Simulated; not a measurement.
**AlPt: what symmetry allows forces and stress to be**

```
Al Pt
1.0
     3.09155    0.00000    0.00000
     0.00000    3.09155    0.00000
     0.00000    0.00000    3.09155
Al Pt
1 1
Direct
  0.00000 0.04852 0.00000
  0.50000 0.50000 0.50000
```

The calculation used an electronic-structure code, DFT PBE, scalar-relativistic, plane waves, PAW.

Cutoff 420 eV; k points 12×12×12 on the computed 2-atom cell (Γ-centred); Gaussian smearing, width 0.10 eV; no spin polarisation.

This distorted cell has space group P4mm, with 8 operations.

Q: Without a calculation: in which directions can each atom feel a force?

A: A force must be left unchanged by every operation that keeps its atom in place, so it lies in the space that those operations leave fixed. Atoms that the group maps onto each other feel forces of one size.
```json
{"atom": "Al1", "site symmetry": "4mm", "operations at the site": "8", "equivalent to atom": "1", "allowed force (Cartesian)": "along (0.00, 1.00, 0.00)"}
{"atom": "Pt2", "site symmetry": "4mm", "operations at the site": "8", "equivalent to atom": "2", "allowed force (Cartesian)": "along (0.00, 1.00, 0.00)"}
```

That leaves 2 independent force components of 6, tied by 1 condition that the forces sum to zero, so 1 remains. A relaxation in this cell that keeps the symmetry moves the atoms in these directions alone.

Q: And the stress tensor?

A: It must be invariant under the point group, which leaves 2 independent components: yz, xz, xy vanish; xx = zz.

Q: Do the computed values obey this?

A: Yes. Forces (eV/Å):
```
Al1  0.000 -0.575  0.000
Pt2  0.000  0.575  0.000
```

Stress (GPa, compression positive, xx yy zz yz xz xy): 1.46 0.57 1.46 0.00 0.00 0.00. The program imposes the same operations on density, forces and stress, so this confirms the analysis and is no independent test of the calculation.

Spin–orbit coupling is left out, which can shift energies with elements as heavy as these.

Run time: the PBE single point behind this (2 atoms in its input) needed 9.2 s of wall time on one thread (processor not recorded). Launch command: `dft run input.yaml --threads 1 --pin off --max-ram 1331MiB --backend cpu --events-out ev --progress --plain --runs-dir out`. The program was a development build.
